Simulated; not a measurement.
InBi:

```
Bi In
1.0
     4.95890    0.00000    0.00000
     0.00000    4.95890    0.00000
     0.00000    0.00000    4.83960
Bi In
2 2
Cartesian
  2.4794 0.0000 2.9434
  0.0000 2.4794 1.8962
  2.4794 2.4794 0.0000
  0.0000 0.0000 0.0000
```

Base run:

* Program: an electronic-structure code
* Functional: PBEsol
* Potentials or basis: built-in PAW
* Cutoff: 420 eV
* Density cutoff: 1680 eV
* k mesh: 6 × 6 × 6
* Occupations: fermi-dirac, width 0.05 eV
* Spin: spin-orbit coupling, no magnetisation

Its results: band gap on the k mesh none (metal or under the smearing width); pressure 0.0 GPa; largest force 0.006 eV/Å.

Q: The run is repeated on the same cell with these changes: spin from spin-orbit coupling, no magnetisation to no spin polarisation; potential files from those of the base run to others of the same set. What comes out?

A: Band gap on the k mesh none (metal or under the smearing width); pressure -0.8 GPa; largest force 0.024 eV/Å.

Caveats: the PAW data sets come from PBE, with cores solved anew for the run's functional, which leaves a small shift of forces and pressure; spin-orbit coupling is left out, which moves the levels of the heavy elements (some runs).

Not every run made on this cell is shown here.

Wall-clock times with 4 atoms in the input: PBEsol band structure, 3.5 s on 2 threads of AMD EPYC 9R45 (Zen 5); PBEsol band structure with spin-orbit coupling, 1.9 min on 2 threads of Arm Neoverse V2. Each time covers all that its run computed. The hosts were shared, so the times are rough. The program was a development build.
